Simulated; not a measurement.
# CuPd (R-3m): notebook

Aim: see how the results for CuPd move with the level of theory and the settings. Levels: BLYP, r2SCAN. Tasks: band structure.

Everything below comes from runs of the program. Logs are shortened: lines on timing, memory, paths and dates and some standing lists are left out, and cuts for length are marked.

## (1) The structure

It takes space group R-3m (No. 166, trigonal). Conventional cell: a = 2.709 Å, b = 2.709 Å, c = 12.657 Å, α = 90.00°, β = 90.00°, γ = 120.00°. Pd (site symmetry -3m) is surrounded by 6 Cu at 2.63 Å and 6 Pd at 2.71 Å. Cu (site symmetry -3m) has 6 Pd at 2.63 Å and 6 Cu at 2.71 Å as nearest neighbours.

The cell comes from a database or a generator and needn't be the stable form of this composition.

## (2) Band structure, BLYP

Input file input.yaml:

```yaml
crystal:
  lattice:
    - [1.3545766024, 0.782065166, 4.2189548006]
    - [-1.3545766024, 0.782065166, 4.2189548006]
    - [0.0, -1.5641303321, 4.2189548006]
  atoms:
    - { symbol: Pd, position: [0.5, 0.5, 0.5] }
    - { symbol: Cu, position: [0.0, 0.0, 0.0] }
hamiltonian:
  xc: blyp
  pseudopotentials: { kind: paw }
kpoints:
  mp_grid: { grid: [11, 11, 11] }
  band_path:
    path:
      - [[0.0, 0.0, 0.0], [0.5, 0.0, 0.0], [0.5, 0.1895745457, -0.1895745457]]
      - [[0.8104254543, 0.5, 0.1895745457], [0.5, 0.5, 0.5], [0.0, 0.0, 0.0], [0.3447872728, 0.0, -0.3447872728]]
      - [[0.6552127272, 0.3447872728, 0.0], [0.5, 0.5, 0.0], [0.6552127272, 0.6552127272, 0.1895745457], [0.5, 0.5, 0.5]]
      - [[0.5, 0.0, 0.0], [0.8104254543, 0.3447872728, 0.3447872728]]
    npoints: 14
scf:
  occupations: { method: fermi_dirac, width: 0.05 }
  n_extra_bands: 6
output:
  forces: true
  stress: true
  eigenvalues: true
  fatbands: false
  write_density: true
  write_potential: true
  elf: true
  volumetric_format: npy
```

Potentials or basis: built-in PAW.

The run is started by

```console
$ dft run input.yaml --threads 2 --pin off --max-ram 5632MiB --backend cpu --events-out ev --progress --plain --runs-dir out
```

What it wrote:

```text
Warning: RAYON_NUM_THREADS=2 ignored (pool sized by the plan → 2); use --threads N
basis.fft_grid_basis auto: the FFT boxes are laid along the combinations [[1, -1, 0], [0, 1, 0], [0, -1, 1]] of the cell's own vectors, 2.709, 4.500 and 2.709 Å long. The dense box has 20×32×20 points. Along the cell's own vectors, as sized, it would have 32×32×32, 2.56 times as many. Of the 12 symmetry operations that the crystal satisfies within crystal.symmetry.tolerance (time reversal apart; of a slab, those that keep its plane) the dense box along the cell's own vectors carries 12, and the one as laid loses 8 of those. basis.fft_grid_basis: typed keeps the cell's own vectors: state it where this run's energies or levels are differenced outside the engine with another run's, or held beside a run that keeps those vectors. Those combinations have planes normal to reciprocal vector 3, as the cell's own vectors have. Each planar average written beside output.write_density, output.write_potential has a row for each plane of the box: 20. The volumetric files lie along those combinations, not along the cell's own vectors: a cube or XSF file states them, and fields.json those of NumPy files.
scf.n_extra_bands = 6 over 19 filled bands (N_el = 37.0): the run solves 25 bands
Engine: dft, x86_64-unknown-linux-gnu
Pseudopotentials: kind: paw
Pseudopotential: Pd, paw, valence charge 18, recommended cutoff 420 eV (normal), Pd.paw
Pseudopotential: Cu, paw, valence charge 19, recommended cutoff 420 eV (normal), Cu.paw
Functional definition: BLYP
  parameter beta = 0.0042
  parameter a = 0.04918
  parameter b = 0.132
  parameter c = 0.2533
  parameter d = 0.349
  exchange = b88_x(beta = beta)
  correlation = lyp_c(a = a, b = b, c = c, d = d)
Crystal: 2 atoms, lattice volume = 26.817 Å³
Basis set: ecut = 420 eV, 537 PW (Γ), FFT grids on a1−a2, a2, −a2+a3, exchange–correlation on 40×64×40 points (8 copies of the dense FFT grid, shifted against one another)
Bands: 25, of which v1, the nominal top of the filled ones, is band 19 counted from 1 (18 counted from 0)
Symmetry: 12 space group operations
Space group: R-3m (ITA 166), of the structure as read, at distance tolerance 3.0e-5 Å
k-points: 146 of 1331
Non-local potential: Pd, projectors of the file, l = 0: 2, l = 1: 2, l = 2: 2, l = 3: 1
Non-local potential: Cu, projectors of the file, l = 0: 3, l = 1: 2, l = 2: 3, l = 3: 1
PAW form: soft (Blöchl's): semilocal exchange-correlation on the pseudo side does not see the compensation charge
PAW frozen core: Pd, regenerated for the run's functional, and the local potential with it (the file was generated under x = pbe(κ = 0.804, μ = 0.2195149727645171), c = pbe(β = 0.06672455060314922))
PAW frozen core: Cu, regenerated for the run's functional, and the local potential with it (the file was generated under x = pbe(κ = 0.804, μ = 0.2195149727645171), c = pbe(β = 0.06672455060314922))
PAW one-centre angular grid: Pd, 590 points (default); XC on 64 Gauss nodes
PAW one-centre angular grid: Cu, 590 points (default); XC on 64 Gauss nodes
Initial density: superposition of atomic densities (neutral atoms: chi_scale 0, normalization atom), corrected by the library's trained network
Initial wavefunctions: pseudopotential atomic-orbital guess
Functional: x = b88, c = lyp
SCF iter   1: F=—  HF=-13621.893862 eV  |F-HF|=—  |Δ(HF+E_count)|=         —  Δρ=2.14e-2  dr2=9.28e-2  ethr=1.77e-3  ⟨swp⟩=5.8  Hψ=15328  notcnv=0  defer=6
preconditioner: auto → Kerker (q_TF=auto, 2.879 Å⁻¹)  [metal: Δε(μ)=0.090 eV  Ē_g=13.254 eV  σ=0.050 eV  W_gap=0.36  n_scr=14 (ndim 8)  ℏωp=32.9 eV  f_vac=0.000  D(μ)=0.72/eV (n_scr^D=2)]
SCF iter   2: F=—  HF=-13621.881272 eV  |F-HF|=—  |Δ(HF+E_count)|=   1.26e-2  Δρ=7.37e-3  dr2=1.43e-2  ethr=2.51e-4  ⟨swp⟩=2.0  Hψ=5548  notcnv=0  defer=196
SCF iter   3: F=—  HF=-13621.878205 eV  |F-HF|=—  |Δ(HF+E_count)|=   3.07e-3  Δρ=4.74e-3  dr2=5.91e-3  ethr=3.86e-5  ⟨swp⟩=2.9  Hψ=6163  notcnv=0  defer=196
SCF iter   4: F=—  HF=-13621.877551 eV  |F-HF|=—  |Δ(HF+E_count)|=   6.54e-4  Δρ=1.12e-3  dr2=3.03e-4  ethr=1.60e-5  ⟨swp⟩=1.4  Hψ=3796  notcnv=0  defer=196
SCF iter   5: F=—  HF=-13621.877751 eV  |F-HF|=—  |Δ(HF+E_count)|=   2.00e-4  Δρ=4.64e-4  dr2=3.87e-5  ethr=8.19e-7  ⟨swp⟩=2.0  Hψ=4942  notcnv=0  defer=196
SCF iter   6: F=—  HF=-13621.877755 eV  |F-HF|=—  |Δ(HF+E_count)|=   3.87e-6  Δρ=1.15e-4  dr2=3.47e-6  ethr=1.05e-7  ⟨swp⟩=2.4  Hψ=4918  notcnv=0  defer=196
SCF iter   7: F=—  HF=-13621.877757 eV  |F-HF|=—  |Δ(HF+E_count)|=   1.44e-6  Δρ=4.32e-5  dr2=7.18e-7  ethr=9.37e-9  ⟨swp⟩=2.0  Hψ=5856  notcnv=0  defer=196
SCF iter   8: F=-13621.877757 eV  HF=-13621.877757 eV  |F-HF|=1.08e-8  |Δ(HF+E_count)|=   1.18e-7  Δρ=8.56e-6  dr2=2.56e-8  ethr=2.70e-10  ⟨swp⟩=9.6  Hψ=23476  notcnv=0
SCF 1 converged in 8 iterations: F = -13621.877757 eV  dr2 = 2.56e-8
NSCF: frozen V_eff on 130 k-points
SCF converged after 8 iterations
Free energy (F): -13621.877757 eV
Harris-Foulkes:  -13621.877757 eV  (|F-HF|=1.08e-8)
Internal energy: -13621.871348 eV  (E = F + TS)
E sigma→0 (E₀):  -13621.874552 eV
Entropy (-TS):   -0.006409 eV (-3.204 meV/atom)
Fermi energy:    18.582249 eV
--- Per-component energies (eV) ---
  E_band       = -472.611422
  E_kinetic    = 816.985605
  E_local      = -5914.725156  (includes V_loc(G=0)·N_el)
  E_nonlocal   = 603.992729
  E_hartree    = 2563.830628
  E_xc         = -254.627457
  E_vxc        = -321.991887  (∫ρ·V_xc dr)
  E_paw        = -5445.731434  (= ΣΔE_a)
  E_vpaw       = -784.536287  (= ΣTr[D̂ρ^β])
  E_aug_tail   = 0.000451  (compensation charges beyond the density's cutoff)
  E_ewald      = -5991.684010
  E_core_change = 0.087297  (= ΣΔE_core)
  E_smearing   = -0.006409  (= −TS)
  E_closure    = -0.000000  (closes the sum)
  Σ components = -13621.877757   (vs F -13621.877757, Δ=0.00e0)
--- Forces (eV/Å), atoms counted from 1 ---
  atom   1  Pd     0.00000000     0.00000000    -0.00000000
  atom   2  Cu     0.00000000     0.00000000     0.00000000
  max |Σ_I F_I| component: 7.36e-29 eV/Å
--- Stress (GPa, compression-positive) ---
       14.614186       0.000000      -0.000000
        0.000000      14.614186       0.000000
        0.000000       0.000000      14.366692
  P = ⅓ Tr σ = 14.5317 GPa (145.317 kbar)
--- Band table (eV; the first three rows and the last of 146) ---
  k-point 0: bands = ["-93.1773", "-65.5346", "-50.6772", "-50.6256", "-50.6256", "-31.2247", "-31.0881", "-31.0881", "10.6967", "13.5430", "15.5793", "15.5793", "15.9954", "15.9954", "16.2146", "17.0231", "17.0231", "18.1422", "18.1422", "19.4671", "25.0992", "36.1239", "37.9811", "37.9811", "38.6054"]
  k-point 1: bands = ["-93.1769", "-65.5310", "-50.6768", "-50.6289", "-50.6264", "-31.2209", "-31.1182", "-31.0954", "10.9578", "13.7296", "15.4715", "15.7234", "15.8989", "16.0592", "16.2637", "16.9459", "17.0595", "17.3944", "18.0791", "20.4335", "25.2092", "35.6477", "36.7048", "37.4073", "38.3070"]
  k-point 2: bands = ["-93.1761", "-65.5214", "-50.6757", "-50.6376", "-50.6287", "-31.2105", "-31.1986", "-31.1151", "11.6985", "14.1790", "15.2540", "15.5935", "16.0413", "16.2821", "16.3680", "16.5250", "16.8666", "17.2061", "17.9083", "21.8629", "25.6605", "32.3550", "36.2701", "36.2966", "37.5584"]
  k-point 145: bands = ["-93.1769", "-65.5311", "-50.6763", "-50.6289", "-50.6264", "-31.2232", "-31.1183", "-31.0955", "12.8165", "13.1366", "15.4605", "15.5979", "16.0609", "16.1113", "16.3136", "16.3843", "16.7619", "16.9391", "17.5673", "17.7901", "32.5345", "34.6356", "35.9178", "37.5540", "37.7142"]
```

Run time: 12 s. Hardware: 2 threads of AMD EPYC (Zen 3), shared host; peak memory 0.41 GiB.

Results:

| Quantity | Value |
| --- | --- |
| Free energy | -13621.8778 eV |
| Pressure | 14.5 GPa |
| Band gap on the k mesh | none (metal or under the smearing width) |

Levels at the corners of the path, in eV from the Fermi level:
```
point  band 15  band 16  band 17  band 18  band 19  band 20  band 21  band 22
    Γ    -2.37    -1.56    -1.56    -0.44    -0.44     0.88     6.52    17.54
    L    -1.94    -1.68    -1.25     0.13     1.62     3.29     7.45     9.58
   B1    -1.67    -1.58    -1.05    -0.54     4.17     5.23     5.82     6.65
    B    -1.67    -1.58    -1.05    -0.54     4.17     5.23     5.82     6.65
    Z    -2.27    -2.27    -1.73    -1.73    -1.06    -1.06    13.71    16.08
    Γ    -2.37    -1.56    -1.56    -0.44    -0.44     0.88     6.52    17.54
    X    -1.70    -1.49    -1.10    -0.61     4.25     4.99     5.92     7.63
    Q    -1.70    -1.49    -1.10    -0.61     4.25     4.99     5.92     7.63
    F    -0.94    -0.49    -0.23     0.16     0.21     2.88     5.40     9.47
   P1    -1.27    -0.84    -0.70     0.10     1.50     1.98     5.54    10.75
    Z    -2.27    -2.27    -1.73    -1.73    -1.06    -1.06    13.71    16.08
    L    -1.94    -1.68    -1.25     0.13     1.62     3.29     7.45     9.58
    P    -1.27    -0.84    -0.70     0.10     1.50     1.98     5.54    10.75
```

Caveat: the PAW data sets come from PBE, with cores solved anew for the run's functional, which leaves a small shift of forces and pressure.

## (3) Band structure, r2SCAN

input.yaml: that of step 2 with these lines changed.

```diff
@@ -9,3 +9,3 @@
 hamiltonian:
-  xc: blyp
+  xc: r2scan
   pseudopotentials: { kind: paw }
@@ -27,6 +27,2 @@
   eigenvalues: true
-  fatbands: false
-  write_density: true
-  write_potential: true
-  elf: true
-  volumetric_format: npy
+  fatbands: true
```

Potentials or basis: built-in PAW.

The run is started by

```console
$ dft run input.yaml --threads 2 --pin off --max-ram 5632MiB --backend cpu --events-out ev --progress --plain --runs-dir out
```

What it wrote:

```text
Warning: RAYON_NUM_THREADS=2 ignored (pool sized by the plan → 2); use --threads N
basis.fft_grid_basis auto: the FFT boxes are laid along the combinations [[1, 0, -1], [0, 1, -1], [0, 0, 1]] of the cell's own vectors, 2.709, 2.709 and 4.500 Å long. The dense box has 20×20×36 points. Along the cell's own vectors, as sized, it would have 36×36×36, 3.24 times as many. Of the 12 symmetry operations that the crystal satisfies within crystal.symmetry.tolerance (time reversal apart; of a slab, those that keep its plane) the dense box along the cell's own vectors carries 12, and the one as laid loses 8 of those. basis.fft_grid_basis: typed keeps the cell's own vectors: state it where this run's energies or levels are differenced outside the engine with another run's, or held beside a run that keeps those vectors.
scf.n_extra_bands = 6 over 19 filled bands (N_el = 37.0): the run solves 25 bands
[... 2 set-up lines as earlier in the session ...]
[... 66 lines left out ...]
       -0.664566       0.000000      -0.000000
        0.000000      -0.664566      -0.000000
        0.000000      -0.000000      -0.594714
  P = ⅓ Tr σ = -0.6413 GPa (-6.413 kbar)
--- Band table (eV; the first three rows and the last of 146) ---
  k-point 0: bands = ["-97.8166", "-68.6029", "-53.6710", "-53.6209", "-53.6209", "-33.4704", "-33.3101", "-33.3101", "9.7731", "12.7064", "14.8271", "14.8271", "15.2975", "15.2975", "15.5216", "16.3299", "16.3299", "17.4432", "17.4432", "18.7693", "24.7867", "35.8649", "38.3352", "38.3352", "38.3357"]
  k-point 1: bands = ["-97.8163", "-68.5991", "-53.6706", "-53.6242", "-53.6217", "-33.4662", "-33.3418", "-33.3178", "10.0432", "12.8985", "14.7113", "14.9801", "15.1883", "15.3591", "15.5709", "16.2537", "16.3649", "16.6648", "17.3796", "19.7839", "24.8991", "35.5265", "36.7276", "37.6970", "38.0865"]
  k-point 2: bands = ["-97.8155", "-68.5888", "-53.6695", "-53.6330", "-53.6240", "-33.4551", "-33.4265", "-33.3384", "10.8086", "13.3599", "14.4791", "14.8357", "15.3277", "15.5716", "15.6678", "15.8111", "16.1654", "16.5056", "17.2083", "21.2840", "25.3503", "32.2578", "36.1722", "36.4746", "37.3509"]
  k-point 145: bands = ["-97.8163", "-68.5992", "-53.6701", "-53.6242", "-53.6217", "-33.4687", "-33.3419", "-33.3179", "11.9781", "12.2873", "14.6760", "14.8409", "15.3054", "15.3904", "15.6312", "15.7104", "16.0836", "16.2576", "16.8385", "17.0816", "32.2836", "34.6133", "35.8620", "37.4154", "37.9157"]
```

bands.tsv:

```text
# k_distance	band_0	band_1	band_2	band_3	band_4	band_5	band_6	band_7	band_8	band_9	band_10	band_11	band_12	band_13	band_14	band_15	band_16	band_17	band_18	band_19	band_20	band_21	band_22	band_23	band_24
# fermi_ev = 17.904274
[... 150 lines left out ...]
8.725485	-115.717060	-86.459244	-71.570272	-71.566284	-71.535731	-51.603038	-51.322717	-51.309566	-5.359843	-5.102249	-4.072350	-2.702973	-2.617501	-1.702774	-1.262891	-0.976480	-0.780419	0.100011	1.711493	2.045741	5.944565	11.356633	13.609192	13.686927	18.077447
8.761549	-115.717067	-86.459321	-71.570289	-71.566228	-71.535715	-51.602389	-51.322775	-51.309416	-5.393458	-5.129312	-4.110326	-2.741228	-2.581665	-1.593882	-1.265084	-0.855063	-0.721980	0.096117	1.497238	2.084882	5.898788	11.190937	13.476685	13.938312	18.230143
```

Run time: 25 s. Hardware: 2 threads of AMD EPYC (Zen 3), shared host; peak memory 0.47 GiB.

Results:

| Property | Result |
| --- | --- |
| Free energy | -13617.1692 eV |
| Pressure | -0.6 GPa |
| Band gap on the k mesh | none (metal or under the smearing width) |

Levels at the corners of the path, in eV from the Fermi level:
| point | band 15 | band 16 | band 17 | band 18 | band 19 | band 20 | band 21 | band 22 |
| --- | --- | --- | --- | --- | --- | --- | --- | --- |
| Γ | -2.38 | -1.57 | -1.57 | -0.46 | -0.46 | 0.87 | 6.88 | 17.96 |
| L | -1.93 | -1.76 | -1.24 | 0.13 | 1.75 | 3.39 | 7.80 | 10.03 |
| B1 | -1.68 | -1.61 | -1.05 | -0.55 | 4.27 | 5.41 | 6.28 | 6.95 |
| B | -1.68 | -1.61 | -1.05 | -0.55 | 4.27 | 5.41 | 6.28 | 6.95 |
| Z | -2.26 | -2.26 | -1.72 | -1.72 | -1.12 | -1.12 | 14.13 | 16.74 |
| Γ | -2.38 | -1.57 | -1.57 | -0.46 | -0.46 | 0.87 | 6.88 | 17.96 |
| X | -1.73 | -1.52 | -1.09 | -0.62 | 4.35 | 5.23 | 6.33 | 7.90 |
| Q | -1.73 | -1.52 | -1.09 | -0.62 | 4.35 | 5.23 | 6.33 | 7.90 |
| F | -0.94 | -0.51 | -0.24 | 0.14 | 0.16 | 2.98 | 5.77 | 9.90 |
| P1 | -1.27 | -0.86 | -0.72 | 0.10 | 1.50 | 2.08 | 5.90 | 11.19 |
| Z | -2.26 | -2.26 | -1.72 | -1.72 | -1.12 | -1.12 | 14.13 | 16.74 |
| L | -1.93 | -1.76 | -1.24 | 0.13 | 1.75 | 3.39 | 7.80 | 10.03 |
| P | -1.27 | -0.86 | -0.72 | 0.10 | 1.50 | 2.08 | 5.90 | 11.19 |

Caveat: the PAW data sets come from PBE, with cores solved anew for the run's functional, which leaves a small shift of forces and pressure.
